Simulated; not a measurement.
Space group Pm-3m (No. 221). a = 3.550 Å, b = 3.550 Å, c = 3.550 Å, α = 90.00°, β = 90.00°, γ = 90.00°
| atom | site | symmetry | x | y | z |
| --- | --- | --- | --- | --- | --- |
| Y | 1b | m-3m | 0.5000 | 0.5000 | 0.5000 |
| Au | 1a | m-3m | 0.0000 | 0.0000 | 0.0000 |

Equation of state of this YAu structure (not necessarily the ground state), with shape and atoms relaxed at each volume where symmetry leaves them free. It has no gap at any of these volumes. Level of theory: DFT PBEsol, scalar-relativistic, plane waves, PAW.

Cutoff 420 eV; k points 12×12×12 on the computed 2-atom cell (Γ-centred); Gaussian smearing, width 0.10 eV; no spin polarisation.

```tsv
V (Å³/atom)	E − E(largest V) (meV/atom)	P (GPa)
21.022	5.22	6.87
21.693	-15.61	3.15
22.364	-22.05	-0.01
23.035	-16.23	-2.70
23.706	0.00	-4.98
```

Q: Fit a third-order Birch–Murnaghan equation to E(V).

A: V0 = 22.36 Å³/atom, B0 = 97 GPa, B0' = 4.4.

Spin-orbit coupling is left out, which matters for the bands of heavy elements.

Wall-clock times with 2 atoms in the input, where recorded: PBEsol single point (4 runs), 2.6 to 3.3 s each; PBEsol cell relaxation, 12 s. They ran on one thread of Arm Neoverse V2. This isn't a like-for-like benchmark. The hosts were shared with other jobs. The program was a development build.
